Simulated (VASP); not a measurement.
The system is Al2O3.

```
Al O
1.0
     2.39880    1.38495    4.46271
    -2.39880    1.38495    4.46271
     0.00000   -2.76990    4.46271
Al O
4 6
Direct
  0.69320 0.69320 0.69320
  0.30680 0.30680 0.30680
  0.50000 0.50000 0.50000
  0.00000 0.00000 0.00000
  0.10797 0.39604 0.72036
  0.27964 0.89203 0.60396
  0.60396 0.27964 0.89203
  0.39604 0.72036 0.10797
  0.72036 0.10797 0.39604
  0.89203 0.60396 0.27964
```

Measurements of this composition are mostly on another form, of space group No. 167.

Base run:

| Item | Value |
| --- | --- |
| Program | VASP 6.6.1 |
| Functional | PBE |
| Potentials or basis | VASP PAW PBE potentials, release 64 (Al, O) |
| Cutoff | 520 eV |
| k mesh | 5 × 5 × 5 |
| Occupations | fermi-dirac, width 0.05 eV |
| Spin | no spin polarisation |

Its results: band gap on the k mesh 6.07 eV, indirect (least direct gap 6.09 eV).

**Question.** The run is repeated on the same cell with these changes: functional from PBE to revPBE. What comes out?

**Answer.** Band gap on the k mesh 6.17 eV, indirect (least direct gap 6.18 eV).

Wall times with 10 atoms in the input: PBE band structure, 3.7 min; revPBE band structure, 3.8 min. They ran on one MPI rank of Intel Xeon Platinum 8375C (Ice Lake). Launch command: `mpirun -np 1 vasp_std > vasp.out`. The times give a sense of scale, and aren't a controlled comparison. The hosts were shared with other jobs.
